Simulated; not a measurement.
**All-electron card of YB$_{2}$**

```
Y B
1.0
     3.30420    0.00000    0.00000
    -1.65210    2.86152    0.00000
     0.00000    0.00000    3.84650
Y B
1 2
Direct
  0.00000 0.00000 0.00000
  0.33333 0.66667 0.50000
  0.66667 0.33333 0.50000
```

Atoms are numbered in the order listed.

The cell is COD entry 1510853, as deposited and not checked against the literature; nothing was relaxed.

Spin polarisation is left out, and whether a magnetic state lies lower isn't shown here.

Methods: DFT, PBE, all-electron LAPW, scalar-relativistic; DFT, PBE, PAW with the program's default frozen-core files, scalar-relativistic.

For LAPW: a Γ-centred 11×11×9 k mesh, Fermi–Dirac smearing of 0.03 eV, basis error target 1 meV/atom, no spin polarisation. PAW takes a cutoff of 420 eV at this cell. The runs share mesh, smearing and spin set-up. Values come from LAPW unless marked.

```yaml
Density_of_states_at_the_Fermi_level_0.2_eV_bin: 0.98 states/eV per cell
Pressure_at_this_cell: -0.32 GPa
Bader_charges_from_the_PAW_run: Y1 +1.56, B2 -0.78 e
Volume_per_atom: 12.12 Å³
```

Task: Predict this quantity. Löwdin charges (with 0.02 e of the cell spilling out of the atomic basis, so their sizes and signs hang on that basis).

Result: Y1 0.70, B2 -0.34 e.

Task: Give the computed value. Stress xx, yy, zz (compression positive).

Result: -0.79, -0.79, 0.62 GPa.

Task: Give the computed value. Band gap.

Result: none: with an odd electron count and no spin polarisation the bands can't all be full, a metal in this set-up (spin order or a larger cell could open a gap).

Of two timed runs behind this (inputs of 3 atoms), the shorter needed 19 s of wall time and the longer 25 s, on one thread of Arm Neoverse V1. Launch command: `dft run input.yaml --threads 1 --pin off --max-ram 4096MiB --backend cpu --events-out ev --progress --plain --runs-dir out`. The hosts were shared with other jobs. The program was a development build.
